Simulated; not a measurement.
BaAlSi, space group P-6m2, a test of the smearing width

With the DFT code, driven from Python.

The cells in order, each with its output:

**Cell 1**
```python
import dft as az
import pandas as pd
```

**Cell 2**
```python
lattice = az.Lattice.of(
    (4.307614, 0.0, 0.0),
    (-2.153807, 3.730504, 0.0),
    (0.0, 0.0, 5.225855),
)
sites = [
    ("Ba", (0.0, 0.0, 0.0)),
    ("Al", (2 / 3, 1 / 3, 0.5)),
    ("Si", (1 / 3, 2 / 3, 0.5)),
]
crystal = az.Crystal(lattice=lattice)
for symbol, position in sites:
    crystal = crystal.atom(symbol, position)

[site.symbol for site in crystal.resolved().sites]
```
Output:
```text
['Ba', 'Al', 'Si']
```

**Cell 3**
```python
setup = crystal.calculation().functional("pbe").kpoints(7, 7, 5).stress()

rows = []
for value in [0.25, 0.15, 0.1, 0.05, 0.025]:
    summary = setup.occupations("cold", width=value).run(threads=1, pin="off").report
    rows.append((value, summary["free_energy_ev"] / len(summary["lattice"]["sites"]), summary["n_iterations"], sum(summary["stress_gpa"][i][i] for i in range(3)) / 3, summary["n_kpoints"]))
```
Output:
```text
DeckWarning: basis.ecutwfc = 420 eV, auto-derived from the records' recommended cutoffs: set by Ba (normal level)
```

**Cell 4**
```python
table = pd.DataFrame(rows, columns=["width (eV)", "F/atom (eV)", "iterations", "P (GPa)", "k-points"])
table.round(5)
```
Output:
```text
   width (eV)  F/atom (eV)  iterations  P (GPa)  k-points
0       0.250  -2374.68016           6 -0.13300        24
1       0.150  -2374.68088           6 -0.11721        24
2       0.100  -2374.68128           6 -0.11319        24
3       0.050  -2374.68119           6 -0.11647        24
4       0.025  -2374.68114           6 -0.11946        24
```

**Cell 5**
```python
for row in rows[:-1]:
    shift = 1000 * (row[1] - rows[-1][1])
    print(f"{row[0]}: {shift:+.2f} meV/atom" + ("  (within 2 meV)" if abs(shift) < 2 else ""))
```
Output:
```text
0.25: +0.98 meV/atom  (within 2 meV)
0.15: +0.26 meV/atom  (within 2 meV)
0.1: -0.13 meV/atom  (within 2 meV)
0.05: -0.04 meV/atom  (within 2 meV)
```

Going from 0.025 to 0.25 eV changes F by +1.0 meV an atom. This scheme is built to cancel the term in the square of the width, so the shifts stay small and are partly the mesh's error. The pressure moves from -0.12 to -0.13 GPa.

Notes:
- For a metal this k-point mesh is coarse: on a finer one energies can move by several to tens of meV an atom and pressures by half a GPa or more, differences at one mesh by less.
- The narrowest width needs the finest mesh, so the last row is no converged reference.
- Pressure is positive in compression.
- The structure comes from a database of computed cells and needn't be a stable or known phase.
- Warnings are shown shortened and without file and line.
- It ran for 17 s on 1 thread of Arm Neoverse V2, on a shared host, peak memory 0.46 GiB.

(Lines on the test bed's own set-up are left out of the output.)
